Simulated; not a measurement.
The system is Ge.

```
Ge
1.0
     0.00000    2.88574    5.11566
     2.63050    0.00000    5.11566
     2.63050    2.88574    0.00000
Ge
4
Direct
  0.72649 0.27351 0.72649
  0.27351 0.72649 0.27351
  0.21813 0.21813 0.78187
  0.78187 0.78187 0.21813
```

This isn't the form of Ge at room conditions, which is diamond.

| Property | Result |
| --- | --- |
| Program | unnamed code |
| Task | relaxation of cell and atoms |
| Functional | BLYP |
| Dispersion | D4 |
| Potentials or basis | built-in PAW |
| Cutoff | 420 eV (not typed: the program's choice for these potentials) |
| k mesh | 5 × 5 × 5 |
| Occupations | fermi-dirac, width 0.05 eV |
| Spin | no spin polarisation |

At the start: volume 19.42 Å³/atom.

Where does the relaxation end?

It ends after 22 steps and the volume is 23.52 Å³/atom (+21.1 %); space group Fmmm (No. 69, to 0.05 Å).

Step by step:
```csv
step,energy change (eV),largest force (eV/Å),volume (Å³)
1,0.0000,0.1165,77.67
2,-0.0084,0.0952,78.67
3,-0.0122,0.0667,79.78
4,-0.1202,0.7654,81.21
5,-0.1378,0.6434,90.36
6,-0.1851,0.3042,92.32
7,-0.2872,0.7513,95.78
8,-0.3396,0.3171,95.61
9,-0.3618,0.2454,94.47
10,-0.3684,0.0474,94.93
11,-0.3707,0.0377,94.84
12,-0.3749,0.0329,94.44
13,-0.3757,0.0160,94.27
14,-0.3760,0.0228,94.11
15,-0.3761,0.0252,94.12
16,-0.3762,0.0120,94.08
17,-0.3762,0.0009,94.09
18,-0.3762,0.0006,94.07
19,-0.3878,0.0013,94.07
20,-0.3880,0.0085,94.11
21,-0.3880,0.0013,94.09
22,-0.3880,0.0013,94.09
```

Final structure:
```
Ge
1.0
     0.00000    3.16248    5.52590
     2.69208    0.00000    5.52590
     2.69208    3.16248    0.00000
Ge
4
Direct
  0.70160 0.29840 0.70160
  0.29840 0.70160 0.29840
  0.21143 0.21143 0.78857
  0.78857 0.78857 0.21143
```

Caveat: the volume moved by over 15 %; the plane-wave basis is chosen anew once the cell has moved, so the energies of steps on either side of that aren't comparable; pairwise dispersion overbinds metals, which lowers pressure and volume; the PAW data sets come from PBE, with cores solved anew for the run's functional, which leaves a small shift of forces and pressure.

Cost: the BLYP+D4 cell relaxation behind this (4 atoms in its input) took 74 s on 2 threads of Arm Neoverse V1, with a peak memory of 0.41 GiB. Launch command: `dft run input.yaml --threads 2 --pin off --max-ram 5632MiB --backend cpu --events-out ev --progress --plain --runs-dir out`. The host was shared with other jobs. The program was a development build.
